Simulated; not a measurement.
**Bi2TeSe2, a database entry at a rescaled volume**

```
CELL_PARAMETERS angstrom
4.17285 0.00000 0.00000
-2.08643 3.61380 0.00000
-2.08643 1.20460 9.68876
ATOMIC_POSITIONS crystal
Bi 0.39806 0.60194 0.19418
Bi 0.60194 0.39806 0.80582
Se 0.21160 0.78840 0.63480
Se 0.78840 0.21160 0.36520
Te 0.00000 0.00000 0.00000
```

The numbers come from plane-wave PAW DFT: PBE, no spin polarisation, 420 eV, 7×7×7 Γ-centred k points, fermi-dirac occupations (width 0.1 eV). Nothing was relaxed.

**Band edges.** Within 0.7 eV of the edges, the states project mainly on Se p (61 %) and Te p (21 %) below the gap and on Bi p (61 %) and Se p (24 %) above it.
**Stress.** The pressure is 5.3 GPa (compression positive), so with the atoms held at these fractions the cell would first expand; the forces are large, so a full relaxation may end otherwise.
**Electronic structure.** The gap is 0.49 eV, direct at the points sampled. A semilocal functional usually gives too small a gap.
**Charges.** Bader charges in e: Bi +0.86, Te -0.59, Se -0.57. In the mean Bi gives up most and Te takes most.
**Formation energy.** -0.20 eV an atom against the elements' usual phases (free molecules for gases, crystals otherwise, with no correction for O₂ or N₂), so it is bound against them; other compounds may still compete. Relaxing would lower it.
**Contacts.** Bi–Se at 2.92 Å: least valence density 0.30 e/Å³ and ELF 0.45 there. Bi–Te at 3.06 Å: least valence density 0.27 e/Å³ and ELF 0.42 there. These are pseudo-fields; inside the PAW spheres they differ from the all-electron ones.
**Forces.** The largest is on Bi1 (and as large on other atoms): 1.87 eV/Å, components (0.00, 0.00, 1.87). It makes 55° with the line to a nearest neighbour, Se4 at 2.92 Å.

Origin: a database entry at a rescaled volume. Caveats: no spin-orbit coupling, which can shift this gap by tenths of an eV; atoms or cell far from equilibrium.

Run time: the run behind this (5 atoms in its input) took 34 s of wall time on one thread (processor not recorded). The program was a development build.
